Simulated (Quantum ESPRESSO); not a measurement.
Crystal: LaSb.

```
CELL_PARAMETERS angstrom
0.00000 3.24500 3.24500
3.24500 0.00000 3.24500
3.24500 3.24500 0.00000
ATOMIC_POSITIONS crystal
La 0.00000 0.00000 0.00000
Sb 0.50000 0.50000 0.50000
```

| Item | Value |
| --- | --- |
| Program | Quantum ESPRESSO 7.5 |
| Task | single point |
| Functional | PBEsol |
| Potentials or basis | GBRV 1.5 PBEsol |
| Cutoff | 612 eV |
| Density cutoff | 4898 eV |
| k mesh | 7 × 7 × 7 |
| Occupations | fermi-dirac, width 0.05 eV |
| Spin | no spin polarisation |

On this cell: pressure -1.0 GPa; largest force zero by symmetry; band gap on the k mesh none (metal or under the smearing width).

The same run follows on a disturbed copy (atoms moved at random, drawn with an rms of 0.05 Å):

```xyz
2
Lattice="0.0000 3.2450 3.2450 3.2450 0.0000 3.2450 3.2450 3.2450 0.0000" Properties=species:S:1:pos:R:3 pbc="T T T"
La    0.0264    0.0316   -0.0477
Sb    3.2459    3.2326    3.2191
```

Q: What does the disturbed cell give?

A: The energy (extrapolated to zero smearing) moves by +2.8 meV/atom; pressure -1.0 GPa; largest force 0.196 eV/Å; band gap on the k mesh none (metal or under the smearing width).

Forces in eV/Å, atoms in the order of the input:
```
La  -0.090 -0.156  0.077
Sb   0.090  0.156 -0.077
```

Stress tensor (GPa, compression positive):
```
-1.01 -0.03  0.01
-0.03 -0.93  0.02
 0.01  0.02 -1.02
```

Run times: of two timed runs behind this (PBEsol single point; inputs of 2 atoms), the shorter took 21 s of wall time and the longer 53 s, on 2 MPI ranks of Intel Xeon 6975P-C (Granite Rapids). Launch command of the longer: `OMP_NUM_THREADS=1 mpirun -n 2 pw.x -nk 2 -in pw.in > pw.out`. The hosts were shared with other jobs, which can slow a run.
